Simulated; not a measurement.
# ZnGeAs2 (I-42d): notebook

One crystal, ZnGeAs2, is run at these levels: PBEsol, r2SCAN; tasks: band structure.

All numbers are computed with an electronic-structure code; they aren't measurements. Logs are shortened: lines on timing, memory, paths and dates and some standing lists are left out, and cuts for length are marked.

**Experimental background.**

A printed reference work, textbook reports, for a bulk crystal of ZnGeAs2 at 300 K: band gap 1.15 eV.

How close the calculation comes is told below.

## Step 1: The crystal as given

Symmetry: I-42d, No. 122, tetragonal system. Conventional cell: a = 5.670 Å, b = 5.670 Å, c = 11.150 Å, α = 90.00°, β = 90.00°, γ = 90.00°. Around As (site symmetry 2) lie 2 Ge at 2.40 Å and 2 Zn at 2.49 Å. Ge (site symmetry -4) is surrounded by 4 As at 2.40 Å. Zn (site symmetry -4) is surrounded by 4 As at 2.49 Å.

## Step 2: Band structure, PBEsol

Contents of input.yaml:

```yaml
crystal:
  lattice:
    - [-2.835, 2.835, 5.575]
    - [2.835, -2.835, 5.575]
    - [2.835, 2.835, -5.575]
  atoms:
    - { symbol: As, position: [0.139, 0.625, 0.014] }
    - { symbol: As, position: [0.875, 0.861, 0.486] }
    - { symbol: As, position: [0.611, 0.125, 0.986] }
    - { symbol: As, position: [0.375, 0.389, 0.514] }
    - { symbol: Ge, position: [0.25, 0.75, 0.5] }
    - { symbol: Ge, position: [0.5, 0.5, 0.0] }
    - { symbol: Zn, position: [0.75, 0.25, 0.5] }
    - { symbol: Zn, position: [0.0, 0.0, 0.0] }
hamiltonian:
  xc: pbesol
  pseudopotentials: { kind: paw }
kpoints:
  mp_grid: { grid: [7, 7, 7] }
  band_path:
    path:
      - [[0.0, 0.0, 0.0], [0.0, 0.0, 0.5], [-0.1292963864, 0.1292963864, 0.5], [-0.3146481932, 0.3146481932, 0.3146481932], [0.0, 0.0, 0.0], [0.5, 0.5, -0.5], [0.3146481932, 0.6853518068, -0.3146481932], [0.0, 0.5, 0.0], [0.25, 0.25, 0.25], [0.5, 0.5, -0.1292963864], [0.5, 0.5, -0.5]]
      - [[0.0, 0.0, 0.5], [0.25, 0.25, 0.25]]
    npoints: 10
scf:
  occupations: { method: fermi_dirac, width: 0.05 }
  n_extra_bands: 20
output:
  forces: true
  stress: true
  eigenvalues: true
  fatbands: true
```

Potentials or basis: built-in PAW.

The run is started by

```
> dft run input.yaml --threads 4 --pin off --max-ram 11264MiB --backend cpu --events-out ev --progress --plain --runs-dir out
```

Output:

```text
Warning: RAYON_NUM_THREADS=4 ignored (pool sized by the plan → 4); use --threads N
scf.n_extra_bands = 20 over 56 filled bands (N_el = 112.0): the run solves 76 bands
Engine: dft, aarch64-unknown-linux-gnu
Pseudopotentials: kind: paw
Pseudopotential: As, paw, valence charge 15, recommended cutoff 420 eV (normal), As.paw
Pseudopotential: Ge, paw, valence charge 14, recommended cutoff 420 eV (normal), Ge.paw
Pseudopotential: Zn, paw, valence charge 12, recommended cutoff 420 eV (normal), Zn.paw
Functional definition: PBEsol
  exchange = pbesol_x
  correlation = pbesol_c
Crystal: 8 atoms, lattice volume = 179.230 Å³
Basis set: ecut = 420 eV, 3523 PW (Γ), exchange–correlation on 96×96×96 points (8 copies of the dense FFT grid, shifted against one another)
Bands: 76, of which v1, the nominal top of the filled ones, is band 56 counted from 1 (55 counted from 0)
Symmetry: 8 space group operations
Space group: I-42d (ITA 122), of the structure as read, at distance tolerance 5.6e-5 Å
k-points: 40 of 343 (time reversal used)
Non-local potential: As, projectors of the file, l = 0: 2, l = 1: 2, l = 2: 3, l = 3: 1
Non-local potential: Ge, projectors of the file, l = 0: 2, l = 1: 2, l = 2: 3, l = 3: 1
Non-local potential: Zn, projectors of the file, l = 0: 2, l = 1: 2, l = 2: 3, l = 3: 1
PAW form: soft (Blöchl's): semilocal exchange-correlation on the pseudo side does not see the compensation charge
PAW frozen core: As, regenerated for the run's functional, and the local potential with it (the file was generated under x = pbe(κ = 0.804, μ = 0.2195149727645171), c = pbe(β = 0.06672455060314922))
PAW frozen core: Ge, regenerated for the run's functional, and the local potential with it (the file was generated under x = pbe(κ = 0.804, μ = 0.2195149727645171), c = pbe(β = 0.06672455060314922))
PAW frozen core: Zn, regenerated for the run's functional, and the local potential with it (the file was generated under x = pbe(κ = 0.804, μ = 0.2195149727645171), c = pbe(β = 0.06672455060314922))
PAW one-centre angular grid: As, 590 points (default); XC on 64 Gauss nodes
PAW one-centre angular grid: Ge, 590 points (default); XC on 64 Gauss nodes
PAW one-centre angular grid: Zn, 590 points (default); XC on 64 Gauss nodes
Initial density: superposition of atomic densities (neutral atoms: chi_scale 0, normalization atom), corrected by the library's trained network
Initial wavefunctions: pseudopotential atomic-orbital guess
Functional: x = pbesol(κ = 0.804, μ = 0.12345679012345678), c = pbesol(β = 0.046)
SCF iter   1: F=—  HF=-34321.798785 eV  |F-HF|=—  |Δ(HF+E_count)|=         —  Δρ=3.13e-3  dr2=1.74e-2  ethr=1.77e-3  ⟨swp⟩=6.0  Hψ=12106  notcnv=0  defer=65
preconditioner: auto → Resta (q_TF=auto, 2.523 Å⁻¹)  ε∞=3.9  [insulator: Δε(μ)=0.257 eV  Ē_g=11.668 eV  σ=0.050 eV  W_gap=0.85  n_scr=44 (ndim 8)  ℏωp=20.0 eV  f_vac=0.079  D(μ)=0.02/eV (n_scr^D=0)  ε∞_Penn≈3.9]
SCF iter   2: F=—  HF=-34321.791634 eV  |F-HF|=—  |Δ(HF+E_count)|=   7.15e-3  Δρ=1.26e-3  dr2=4.33e-3  ethr=1.55e-5  ⟨swp⟩=3.0  Hψ=5817  notcnv=0  defer=304
SCF iter   3: F=—  HF=-34321.791050 eV  |F-HF|=—  |Δ(HF+E_count)|=   5.85e-4  Δρ=9.55e-4  dr2=1.66e-3  ethr=3.86e-6  ⟨swp⟩=2.0  Hψ=3409  notcnv=0  defer=304
SCF iter   4: F=—  HF=-34321.790829 eV  |F-HF|=—  |Δ(HF+E_count)|=   2.21e-4  Δρ=2.77e-4  dr2=1.89e-4  ethr=1.48e-6  ⟨swp⟩=2.0  Hψ=3384  notcnv=0  defer=304
SCF iter   5: F=—  HF=-34321.790879 eV  |F-HF|=—  |Δ(HF+E_count)|=   5.08e-5  Δρ=1.05e-4  dr2=2.07e-5  ethr=1.69e-7  ⟨swp⟩=2.0  Hψ=3579  notcnv=0  defer=304
SCF iter   6: F=—  HF=-34321.790895 eV  |F-HF|=—  |Δ(HF+E_count)|=   1.59e-5  Δρ=2.55e-5  dr2=9.32e-7  ethr=1.85e-8  ⟨swp⟩=2.0  Hψ=3914  notcnv=0  defer=304
SCF iter   7: F=—  HF=-34321.790895 eV  |F-HF|=—  |Δ(HF+E_count)|=   1.30e-7  Δρ=8.68e-6  dr2=9.48e-8  ethr=8.93e-11  ⟨swp⟩=9.0  Hψ=16514  notcnv=0
SCF iter   8: F=-34321.790896 eV  HF=-34321.790896 eV  |F-HF|=2.28e-8  |Δ(HF+E_count)|=   1.04e-7  Δρ=3.41e-6  dr2=1.38e-8  ethr=8.46e-11  ⟨swp⟩=4.0  Hψ=8901  notcnv=0
SCF 1 converged in 8 iterations: F = -34321.790896 eV  dr2 = 1.38e-8
NSCF: frozen V_eff on 112 k-points
SCF converged after 8 iterations
Free energy (F): -34321.790896 eV
Harris-Foulkes:  -34321.790896 eV  (|F-HF|=2.28e-8)
Internal energy: -34321.790653 eV  (E = F + TS)
E sigma→0 (E₀):  -34321.790774 eV
Entropy (-TS):   -0.000242 eV (-0.030 meV/atom)
Fermi energy:    8.349340 eV
--- Per-component energies (eV) ---
  E_band       = -1311.355548
  E_kinetic    = 899.501097
  E_local      = -16170.973622  (includes V_loc(G=0)·N_el)
  E_nonlocal   = -603.994622
  E_hartree    = 7804.060349
  E_xc         = -736.465369
  E_vxc        = -552.044422  (∫ρ·V_xc dr)
  E_paw        = -14710.596778  (= ΣΔE_a)
  E_vpaw       = -491.970285  (= ΣTr[D̂ρ^β])
  E_aug_tail   = -0.000041  (compensation charges beyond the density's cutoff)
  E_ewald      = -10810.617965
  E_core_change = 7.296297  (= ΣΔE_core)
  E_smearing   = -0.000242  (= −TS)
  E_closure    = -0.000000  (closes the sum)
  Σ components = -34321.790896   (vs F -34321.790896, Δ=0.00e0)
--- Forces (eV/Å), atoms counted from 1 ---
  atom   1  As    -0.00000000    -0.87143401    -0.00000000
  atom   2  As     0.87143401     0.00000000    -0.00000000
  atom   3  As    -0.00000000     0.87143401     0.00000000
  atom   4  As    -0.87143401     0.00000000     0.00000000
  atom   5  Ge     0.00000000    -0.00000000    -0.00000000
  atom   6  Ge     0.00000000    -0.00000000     0.00000000
  atom   7  Zn     0.00000000    -0.00000000    -0.00000000
  atom   8  Zn     0.00000000    -0.00000000    -0.00000000
  max |Σ_I F_I| component: 1.70e-16 eV/Å
--- Stress (GPa, compression-positive) ---
        0.575113      -0.000000      -0.000000
        0.000000       0.575113       0.000000
       -0.000000       0.000000       0.306072
  P = ⅓ Tr σ = 0.4854 GPa (4.854 kbar)
--- Band table (eV; the first three rows and the last of 40) ---
  k-point 0: bands = ["-27.2203", "-27.2196", "-27.2190", "-27.2190", "-27.2188", "-27.2184", "-27.2180", "-27.2180", "-27.1532", "-27.1524", "-27.1522", "-27.1522", "-27.1215", "-27.1209", "-27.1198", "-27.1198", "-27.1072", "-27.1071", "-27.1071", "-27.1070", "-16.7644", "-16.7643", "-16.7643", "-16.7588", "-16.7536", "-16.7536", "-16.7353", "-16.7335", "-16.7303", "-16.7278", "-5.2005", "-2.5625", "-2.5407", "-2.5407", "-1.2440", "1.2001", "1.2422", "1.2757", "1.2757", "1.3119", "1.3793", "1.3854", "1.4734", "1.4842", "1.4859", "1.4859", "3.3579", "3.9825", "3.9825", "4.2559", "4.6297", "5.7820", "5.7820", "8.1221", "8.1221", "8.1956", "8.4624", "9.4108", "9.7674", "11.1470", "11.1470", "11.4403", "12.6039", "12.8775", "12.9481", "12.9481", "14.0170", "14.0323", "14.0323", "14.7198", "16.1175", "17.9554", "18.2036", "18.2036", "18.3378", "18.7519"]
  k-point 1: bands = ["-27.2202", "-27.2195", "-27.2191", "-27.2191", "-27.2187", "-27.2184", "-27.2180", "-27.2180", "-27.1531", "-27.1524", "-27.1522", "-27.1522", "-27.1213", "-27.1208", "-27.1199", "-27.1199", "-27.1073", "-27.1072", "-27.1070", "-27.1070", "-16.7646", "-16.7642", "-16.7636", "-16.7587", "-16.7541", "-16.7540", "-16.7351", "-16.7336", "-16.7302", "-16.7279", "-5.0789", "-2.8327", "-2.6646", "-2.5686", "-0.9575", "1.0028", "1.2457", "1.2746", "1.3253", "1.3472", "1.3670", "1.3794", "1.4239", "1.4971", "1.5007", "1.6351", "3.2837", "4.0056", "4.0141", "4.6477", "4.6681", "5.7330", "5.9669", "6.5441", "7.6527", "8.0450", "9.5859", "9.6772", "10.7766", "11.0584", "11.2598", "11.9374", "12.2449", "12.4062", "12.7347", "13.1726", "14.0815", "14.2849", "15.2175", "15.5760", "16.7068", "16.7567", "17.0931", "17.0937", "17.2958", "17.4508"]
  k-point 2: bands = ["-27.2199", "-27.2195", "-27.2192", "-27.2191", "-27.2186", "-27.2185", "-27.2181", "-27.2181", "-27.1529", "-27.1524", "-27.1524", "-27.1523", "-27.1209", "-27.1207", "-27.1202", "-27.1201", "-27.1073", "-27.1072", "-27.1069", "-27.1069", "-16.7646", "-16.7642", "-16.7621", "-16.7584", "-16.7555", "-16.7549", "-16.7347", "-16.7336", "-16.7298", "-16.7282", "-4.7410", "-3.3280", "-2.8844", "-2.6484", "-0.4327", "0.8018", "1.2542", "1.2712", "1.3290", "1.3514", "1.3542", "1.3738", "1.4193", "1.4587", "1.5283", "1.6143", "2.9799", "3.7993", "4.4591", "4.9395", "5.3252", "5.3765", "6.2825", "6.4994", "6.8572", "7.8183", "9.9048", "9.9226", "10.6649", "11.3584", "11.9433", "11.9474", "12.3569", "12.4456", "13.4113", "13.5382", "14.1611", "14.1908", "15.4644", "15.6566", "15.9628", "16.0306", "16.2608", "16.5604", "16.8964", "17.2112"]
  k-point 39: bands = ["-27.2203", "-27.2203", "-27.2187", "-27.2187", "-27.2184", "-27.2184", "-27.2182", "-27.2181", "-27.1528", "-27.1528", "-27.1522", "-27.1522", "-27.1211", "-27.1211", "-27.1199", "-27.1198", "-27.1072", "-27.1071", "-27.1071", "-27.1070", "-16.7652", "-16.7650", "-16.7616", "-16.7614", "-16.7531", "-16.7527", "-16.7349", "-16.7348", "-16.7286", "-16.7285", "-4.3172", "-4.2705", "-2.7191", "-2.5666", "0.2975", "0.4284", "1.2775", "1.2892", "1.3063", "1.3296", "1.3718", "1.4014", "1.4068", "1.4398", "1.5097", "1.6900", "4.0373", "4.0393", "4.5706", "4.7376", "5.3740", "5.6377", "6.0305", "6.4747", "6.7044", "7.0407", "9.2824", "9.7372", "9.8355", "9.9246", "10.8310", "10.8988", "11.5564", "11.5670", "13.7807", "13.8876", "14.2983", "14.5200", "16.1294", "16.2309", "17.1562", "17.2629", "17.5708", "17.7407", "18.3086", "19.0190"]
```

Wall time 81 s (4 threads of Arm Neoverse V1, shared host); peak memory 1.2 GiB.

Results:

```yaml
Free_energy: -34321.7909 eV
Pressure: 0.5 GPa
Largest_force: 0.871 eV/Å
Band_gap_on_the_k_mesh: 0.27 eV, direct
Band_gap_along_the_path: 0.27 eV, direct
```

Forces on the atoms (eV/Å):
```
As   0.000 -0.871  0.000
As   0.871  0.000  0.000
As   0.000  0.871  0.000
As  -0.871  0.000  0.000
Ge   0.000  0.000  0.000
Ge   0.000  0.000  0.000
Zn   0.000  0.000  0.000
Zn   0.000  0.000  0.000
```

Stress tensor (GPa, compression positive):
```
0.58 0.00 0.00
0.00 0.58 0.00
0.00 0.00 0.31
```

Levels at the corners of the path, in eV from the valence-band top:
```
point  band 54  band 55  band 56  band 57  band 58  band 59
    Γ    -0.07    -0.07     0.00     0.27     1.22     1.57
    X    -1.16    -0.72    -0.72     0.73     0.73     2.63
    Y    -1.28    -1.10    -1.10     1.17     1.17     3.20
    S    -2.05    -1.19    -0.77     1.29     2.20     2.28
    Γ    -0.07    -0.07     0.00     0.27     1.22     1.57
    Z    -1.94    -1.24    -1.24     1.21     1.21     1.34
   S1    -2.05    -1.19    -0.77     1.29     2.20     2.28
    N    -1.82    -1.55    -0.93     2.07     2.26     2.66
    P    -1.13    -1.08    -1.08     1.56     1.56     2.23
   Y1    -1.28    -1.10    -1.10     1.17     1.17     3.20
    Z    -1.94    -1.24    -1.24     1.21     1.21     1.34
    X    -1.16    -0.72    -0.72     0.73     0.73     2.63
    P    -1.13    -1.08    -1.08     1.56     1.56     2.23
```

Caveat: the PAW data sets come from PBE, with cores solved anew for the run's functional, which leaves a small shift of forces and pressure.

## Step 3: Band structure, r2SCAN

Edit input.yaml of step 2 so:

```diff
@@ -15,3 +15,3 @@
 hamiltonian:
-  xc: pbesol
+  xc: r2scan
   pseudopotentials: { kind: paw }
@@ -31,2 +31,6 @@
   eigenvalues: true
-  fatbands: true
+  fatbands: false
+  write_density: true
+  write_potential: true
+  elf: true
+  volumetric_format: npy
```

Potentials or basis: built-in PAW.

The run is started by

```
> dft run input.yaml --threads 4 --pin off --max-ram 11264MiB --backend cpu --events-out ev --progress --plain --runs-dir out
```

Output:

```text
Warning: RAYON_NUM_THREADS=4 ignored (pool sized by the plan → 4); use --threads N
[... 85 lines left out ...]
  k-point 2: bands = ["-27.9681", "-27.9674", "-27.9671", "-27.9670", "-27.9646", "-27.9643", "-27.9641", "-27.9641", "-27.8934", "-27.8929", "-27.8928", "-27.8928", "-27.8602", "-27.8599", "-27.8593", "-27.8592", "-27.8455", "-27.8454", "-27.8451", "-27.8450", "-17.5248", "-17.5243", "-17.5219", "-17.5176", "-17.5144", "-17.5137", "-17.4896", "-17.4885", "-17.4837", "-17.4820", "-5.3250", "-3.8444", "-3.3716", "-3.1282", "-0.7872", "0.5218", "0.9916", "1.0117", "1.0787", "1.1026", "1.1054", "1.1200", "1.1732", "1.2099", "1.2829", "1.3691", "2.7892", "3.5851", "4.3154", "4.7814", "5.1457", "5.2508", "6.1290", "6.3888", "6.7413", "7.7050", "10.1181", "10.1776", "10.9579", "11.7350", "12.2118", "12.2270", "12.6476", "12.7927", "13.7738", "13.9248", "14.5456", "14.5742", "15.9293", "16.1636", "16.4617", "16.5434", "16.7695", "17.1384", "17.4613", "17.7770"]
  k-point 39: bands = ["-27.9683", "-27.9683", "-27.9666", "-27.9666", "-27.9643", "-27.9642", "-27.9642", "-27.9641", "-27.8933", "-27.8933", "-27.8927", "-27.8926", "-27.8604", "-27.8604", "-27.8589", "-27.8589", "-27.8454", "-27.8453", "-27.8452", "-27.8451", "-17.5252", "-17.5250", "-17.5215", "-17.5212", "-17.5118", "-17.5113", "-17.4898", "-17.4897", "-17.4825", "-17.4824", "-4.8797", "-4.8297", "-3.1994", "-3.0420", "-0.0099", "0.1291", "1.0200", "1.0309", "1.0456", "1.0737", "1.1243", "1.1498", "1.1621", "1.1954", "1.2705", "1.4553", "3.8730", "3.8802", "4.3412", "4.5182", "5.2220", "5.4863", "5.8807", "6.3402", "6.5767", "6.9178", "9.5197", "9.9612", "10.0964", "10.1968", "11.1166", "11.1854", "11.9242", "11.9406", "14.1398", "14.2652", "14.6486", "14.8928", "16.6781", "16.7780", "17.7352", "17.8223", "18.1628", "18.3341", "19.0347", "19.5622"]
```

rho_z.tsv:

```text
# z_ang	rho[e/angstrom^3]
# format = dft-planar-average/11
# lattice	-2.835000000	2.835000000	5.575000000
# lattice	2.835000000	-2.835000000	5.575000000
# lattice	2.835000000	2.835000000	-5.575000000
# sites	8
# site	33	1.417500000	-1.338120000	4.181250000
# site	33	1.338120000	1.417500000	6.968750000
# site	33	1.417500000	4.173120000	-1.393750000
# site	33	1.496880000	1.417500000	1.393750000
# site	32	2.835000000	0.000000000	2.787500000
# site	32	0.000000000	0.000000000	5.575000000
# site	30	0.000000000	2.835000000	2.787500000
# site	30	0.000000000	0.000000000	0.000000000
0.000000	1.553914e0
0.127166	1.491406e0
0.254332	1.322905e0
0.381498	1.095186e0
0.508663	8.599144e-1
0.635829	6.542679e-1
[... 46 lines left out ...]
6.612624	1.322905e0
6.739789	1.491406e0
```

It took 91 s on 4 threads of Arm Neoverse V1, shared host; peak memory 2 GiB.

What came out:

```yaml
Free_energy: -34717.1902 eV
Pressure: 0.9 GPa
Largest_force: 0.790 eV/Å
Band_gap_on_the_k_mesh: 0.77 eV, direct
Band_gap_along_the_path: 0.77 eV, direct
```

Forces on the atoms (eV/Å):
```
As   0.000 -0.790  0.000
As   0.790  0.000  0.000
As   0.000  0.790  0.000
As  -0.790  0.000  0.000
Ge   0.000  0.000  0.000
Ge   0.000  0.000  0.000
Zn   0.000  0.000  0.000
Zn   0.000  0.000  0.000
```

Levels at the corners of the path, in eV from the valence-band top:
| point | band 53 | band 54 | band 55 | band 56 | band 57 | band 58 | band 59 | band 60 |
| --- | --- | --- | --- | --- | --- | --- | --- | --- |
| Γ | -2.48 | -0.07 | -0.07 | 0.00 | 0.77 | 1.59 | 1.94 | 3.26 |
| X | -1.19 | -1.19 | -0.75 | -0.75 | 1.12 | 1.12 | 3.05 | 3.05 |
| Y | -1.30 | -1.30 | -1.10 | -1.10 | 1.53 | 1.53 | 3.59 | 3.59 |
| S | -2.36 | -2.09 | -1.21 | -0.79 | 1.61 | 2.57 | 2.64 | 3.22 |
| Γ | -2.48 | -0.07 | -0.07 | 0.00 | 0.77 | 1.59 | 1.94 | 3.26 |
| Z | -2.00 | -2.00 | -1.27 | -1.27 | 1.54 | 1.54 | 1.72 | 1.72 |
| S1 | -2.36 | -2.09 | -1.21 | -0.79 | 1.61 | 2.57 | 2.64 | 3.22 |
| N | -2.44 | -1.85 | -1.58 | -0.93 | 2.38 | 2.60 | 3.00 | 3.97 |
| P | -1.16 | -1.16 | -1.09 | -1.09 | 1.87 | 1.87 | 2.68 | 2.68 |
| Y1 | -1.30 | -1.30 | -1.10 | -1.10 | 1.53 | 1.53 | 3.59 | 3.59 |
| Z | -2.00 | -2.00 | -1.27 | -1.27 | 1.54 | 1.54 | 1.72 | 1.72 |
| X | -1.19 | -1.19 | -0.75 | -0.75 | 1.12 | 1.12 | 3.05 | 3.05 |
| P | -1.16 | -1.16 | -1.09 | -1.09 | 1.87 | 1.87 | 2.68 | 2.68 |

Caveat: the PAW data sets come from PBE, with cores solved anew for the run's functional, which leaves a small shift of forces and pressure.

## Step 4: Against experiment

Step 2. A measured gap of ZnGeAs2 is 1.15 eV (300 K; a printed reference work, textbook); the calculated 0.27 eV misses it by -0.88 eV. Spin-orbit coupling on As, Ge is left out. The value is that of PBEsol, without temperature or zero-point motion. Semilocal functionals fall short of measured gaps as a rule.

Step 3. Against the measured gap of ZnGeAs2, 1.15 eV (300 K; a printed reference work, textbook), the calculated 0.77 eV is off by -0.38 eV. Spin-orbit coupling on As, Ge is left out. The value is that of r2SCAN, without temperature or zero-point motion.
